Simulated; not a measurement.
The system is TiSi.

```
Ti Si
1.0
     3.79895    0.00000    0.00000
     0.00000    1.80670    2.13948
     0.00000   -1.80670    2.13948
Ti Si
1 1
Direct
  0.00000 0.04484 0.04484
  0.50000 0.55666 0.55666
```

The cell comes from a database or a generator and needn't be the stable form of this composition.

Base run:

| Item | Value |
| --- | --- |
| Program | unnamed code |
| Functional | PBEsol |
| Potentials or basis | all-electron LAPW, scalar-relativistic |
| Cutoff | 237 eV (chosen from the basis error) |
| Basis error allowed | 0.001 eV/atom |
| k mesh | 7 × 10 × 10 |
| Occupations | fermi-dirac, width 0.05 eV |
| Spin | no spin polarisation |
| Hubbard terms | Ti d U = 3 eV |

Its results: band gap on the k mesh none (metal or under the smearing width); pressure 0.0 GPa; largest force 0.052 eV/Å.

Question: The run is repeated on the same cell with these changes: hubbard terms from Ti d U = 3 eV to Ti d U = 8 eV. What comes out?

Answer: Band gap on the k mesh none (metal or under the smearing width); pressure 18.0 GPa; largest force 0.121 eV/Å.

Caveats: U is the effective U less J, on atomic orbitals that reach past the spheres; U without spin polarisation on a metal has little footing; the U is typed as a test and isn't derived for this compound.

Time and hardware: of two timed runs behind this (PBEsol+U single point; inputs of 2 atoms), the shorter took 37 s of wall time and the longer 46 s, on one thread of Arm Neoverse V1. Launch command: `dft run input.yaml --threads 1 --pin off --max-ram 3072MiB --backend cpu --events-out ev --progress --plain --runs-dir out`. The hosts were shared with other jobs. The program was a development build.
